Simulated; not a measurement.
LuF3 (P-3m1) from a database structure at its r2SCAN geometry, run at 4 levels of theory. Calculated for a static, non-magnetic cell.

The PBE+SOC input:
```yaml
crystal:
  lattice:
    - [3.8659663106, 0.0, 0.0]
    - [-1.9329831553, 3.3480250351, 0.0]
    - [0.0, 0.0, 4.2675388609]
  atoms:
    - { symbol: Lu, position: [0.0, 0.0, 0.5] }
    - { symbol: F, position: [0.3333333333, 0.6666666667, 0.6095143638] }
    - { symbol: F, position: [0.6666666667, 0.3333333333, 0.3904856362] }
    - { symbol: F, position: [0.0, 0.0, 0.0] }
kpoints:
  mp_grid: { grid: [12, 12, 6] }
  band_path:
    path:
      - [0.0, 0.0, 0.0]
      - [0.5, 0.0, 0.0]
      - [0.3333333333, 0.3333333333, 0.0]
      - [0.0, 0.0, 0.5]
      - [0.5, 0.0, 0.5]
      - [0.3333333333, 0.3333333333, 0.5]
    npoints: 1
hamiltonian:
  xc: pbe
scf:
  occupations: { method: fixed }
  n_extra_bands: 10
magnetization:
  noncollinear: true
  spin_orbit: true
output:
  forces: true
  stress: true
  eigenvalues: true
```

Main results, then, where recorded, the levels near the gap in eV from the Fermi energy (columns number the bands from 0), one row a point of the path (Γ, M, K, A, L, H):
```
Crystal: 4 atoms, lattice volume = 55.236 Å³
Symmetry: 12 space group operations + 12 with time reversal
Magnetic group: BNS 164.86 (UNI 1316)
```
```
Basis set: ecut = 420 eV, 1107 PW (Γ)
Bands: 56, of which v1, the nominal top of the filled ones, is band 46 counted from 1 (45 counted from 0)
k-points: 100 of 864
Free energy (F): -17182.203265 eV
Fermi energy:    5.985785 eV
--- Forces (eV/Å), atoms counted from 1 ---
  atom   1  Lu      0.00000      0.00000      0.00000
  atom   2  F       0.00000      0.00000      0.09429
  atom   3  F       0.00000      0.00000    -0.09429
  atom   4  F       0.00000      0.00000      0.00000
--- Stress (GPa, compression-positive) ---
        4.388867       0.000000       0.000000
        0.000000       4.388867       0.000000
        0.000000       0.000000       3.820587
  P = ⅓ Tr σ = 4.1994 GPa (41.994 kbar)
```
```tsv
band_40	band_41	band_42	band_43	band_44	band_45	band_46	band_47	band_48	band_49	band_50	band_51
-0.405	-0.405	-0.270	-0.270	-0.094	-0.094	6.426	6.426	7.538	7.538	7.684	7.684
-0.395	-0.395	-0.296	-0.296	-0.068	-0.068	7.209	7.209	7.667	7.667	8.528	8.528
-0.362	-0.362	-0.343	-0.343	0.000	0.000	7.400	7.400	7.431	7.431	8.777	8.777
-0.496	-0.496	-0.452	-0.452	-0.385	-0.385	8.430	8.430	8.563	8.563	8.808	8.808
-0.499	-0.499	-0.482	-0.482	-0.265	-0.265	8.049	8.049	8.371	8.371	8.955	8.955
-0.505	-0.505	-0.494	-0.494	-0.201	-0.201	8.093	8.093	8.189	8.189	9.259	9.259
```

PBE+SOC gives an indirect gap of 6.43 eV, from K to Γ; the least direct gap is 6.52 eV at Γ.

r2SCAN. Against the first input these blocks differ (the band path and keys that only write files left aside):
```yaml
hamiltonian:
  xc: r2scan
scf:
  occupations: { method: fixed }
  n_extra_bands: 5
```
(magnetization left out)

```
Basis set: ecut = 500 eV, 1413 PW (Γ)
Bands: 28, of which v1, the nominal top of the filled ones, is band 23 counted from 1 (22 counted from 0)
k-points: 100 of 864
Free energy (F): -17181.598158 eV
Fermi energy:    5.238856 eV
--- Forces (eV/Å), atoms counted from 1 ---
  atom   1  Lu      0.00000      0.00000      0.00000
  atom   2  F       0.00000      0.00000      0.00041
  atom   3  F       0.00000      0.00000    -0.00041
  atom   4  F       0.00000      0.00000      0.00000
--- Stress (GPa, compression-positive) ---
        0.032876       0.000000       0.000000
        0.000000       0.032876       0.000000
        0.000000       0.000000       0.027729
  P = ⅓ Tr σ = 0.0312 GPa (0.312 kbar)
```
```tsv
band_20	band_21	band_22	band_23	band_24	band_25
-0.362	-0.362	-0.168	7.260	8.462	8.462
-0.455	-0.427	-0.103	8.003	8.528	9.429
-0.493	-0.493	0.000	8.224	8.224	9.755
-0.681	-0.563	-0.563	9.359	9.359	9.818
-0.703	-0.686	-0.343	8.868	9.262	9.816
-0.726	-0.726	-0.240	8.972	8.972	10.206
```

With r2SCAN the valence top lies at K and the conduction bottom at Γ, 7.26 eV higher; the smallest vertical gap, at Γ, is 7.43 eV. The mean stress is close to zero (0.03 GPa).

Task: In the first input these blocks are replaced (the band path and keys that only write files left aside):
```yaml
kpoints:
  mp_grid: { grid: [6, 6, 4] }
hamiltonian:
  xc: r2scanh
scf:
  occupations: { method: fixed }
  n_extra_bands: 5
```
(magnetization left out)
What comes out?

Result:
```
Basis set: ecut = 500 eV, 1413 PW (Γ)
Bands: 28, of which v1, the nominal top of the filled ones, is band 23 counted from 1 (22 counted from 0)
k-points: 24 of 144
hybrid outer 1: dexx = +9.439e-4 eV, tail = 9.20e-6 eV
hybrid outer 2: dexx = +1.826e-8 eV, tail = 4.76e-9 eV, Δε = 1.10e-3 eV, ΔF = 2.03e-4 eV/Å
Free energy (F): -17179.273157 eV
Fermi energy:    4.151991 eV
--- Forces (eV/Å), atoms counted from 1 ---
  atom   1  Lu      0.00000      0.00000      0.00000
  atom   2  F       0.00000      0.00000    -0.01989
  atom   3  F       0.00000      0.00000      0.01989
  atom   4  F       0.00000      0.00000      0.00000
--- Stress (GPa, compression-positive) ---
       -0.390005       0.000000       0.000000
        0.000000      -0.390005       0.000000
        0.000000       0.000000      -0.336952
  P = ⅓ Tr σ = -0.3723 GPa (-3.723 kbar)
```
```tsv
band_20	band_21	band_22	band_23	band_24	band_25
-0.343	-0.343	-0.212	8.647	9.971	9.971
-0.535	-0.434	-0.108	9.472	10.039	10.939
-0.498	-0.498	0.000	9.706	9.706	11.265
-0.934	-0.633	-0.633	10.894	10.894	11.280
-0.937	-0.750	-0.381	10.365	10.792	11.342
-0.811	-0.811	-0.268	10.476	10.476	11.740
```
The r2SCANh gap is indirect, 8.65 eV (K to Γ), below the direct gap of 8.86 eV at Γ. The mean stress, -0.4 GPa, is small, and the program warns that its thresholds are loose for a hybrid's stress.

HSE06. Against the first input these blocks differ (the band path and keys that only write files left aside):
```yaml
kpoints:
  mp_grid: { grid: [6, 6, 4] }
hamiltonian:
  xc: hse06
scf:
  occupations: { method: fixed }
  n_extra_bands: 5
```
(magnetization left out)

```
Basis set: ecut = 420 eV, 1107 PW (Γ)
Bands: 28, of which v1, the nominal top of the filled ones, is band 23 counted from 1 (22 counted from 0)
k-points: 24 of 144
Exchange kernel: α = 0.2500, screened, ω = 0.2079 Å⁻¹, Wigner–Seitz truncation, v(0) = 1044.2498 eV·Å³, q-mesh 6×6×4
hybrid outer 1: dexx = +1.932e-2 eV, tail = 6.13e-4 eV
hybrid outer 2: dexx = +1.651e-6 eV, tail = 1.35e-7 eV, Δε = 8.81e-3 eV, ΔF = 1.49e-3 eV/Å
hybrid outer 3: dexx = +1.087e-9 eV, tail = 6.25e-10 eV, Δε = 1.01e-4 eV, ΔF = 5.08e-5 eV/Å
Free energy (F): -17164.709432 eV
Fermi energy:    3.484767 eV
--- Forces (eV/Å), atoms counted from 1 ---
  atom   1  Lu      0.00000      0.00000      0.00000
  atom   2  F       0.00000      0.00000      0.00919
  atom   3  F       0.00000      0.00000    -0.00919
  atom   4  F       0.00000      0.00000      0.00000
--- Stress (GPa, compression-positive) ---
        1.851268       0.000000       0.000000
        0.000000       1.851268       0.000000
        0.000000       0.000000       1.550457
  P = ⅓ Tr σ = 1.7510 GPa (17.510 kbar)
```
```tsv
band_20	band_21	band_22	band_23	band_24	band_25
-0.261	-0.207	-0.207	9.427	10.841	10.841
-0.519	-0.451	-0.003	10.346	10.920	11.733
-0.290	-0.290	0.000	10.587	10.587	12.067
-1.022	-0.545	-0.545	11.793	11.793	11.985
-0.556	-0.377	-0.335	11.253	11.694	12.152
-0.550	-0.550	-0.259	11.369	11.369	12.560
```

HSE06 gives an indirect gap of 9.43 eV, from K to Γ; the least direct gap is 9.63 eV at Γ. The mean pressure is +1.8 GPa (compression positive), so HSE06 would enlarge the cell's volume. The stress of a hybrid is loosely converged here.

The hybrids run on coarser meshes, which limits their stresses and small splittings of levels.

Totals of different functionals, or with and without spin-orbit coupling, can't be compared.

Only the levels marked +SOC include spin-orbit coupling.

The meshes of the hybrids are coarse, so their gaps aren't converged to the digits shown.

Run times: 7 timed runs behind this (inputs of 4 atoms) needed 7 to 91 s of wall time each (median 42 s), on 2 threads of Arm Neoverse V2. Of these: PBE band structure, 7 s; r2SCAN single point, 12 s; PBE relaxation, 37 s; r2SCAN relaxation, 42 s; HSE06 single point, 77 s; r2SCANh single point, 91 s. Launch command: `dft run input.yaml --threads 2 --pin off --max-ram 2211MiB --backend cpu --events-out ev --progress --plain --runs-dir out`. The times give a sense of scale, and aren't a controlled comparison. The hosts were shared, so the times are rough. The program was a development build.
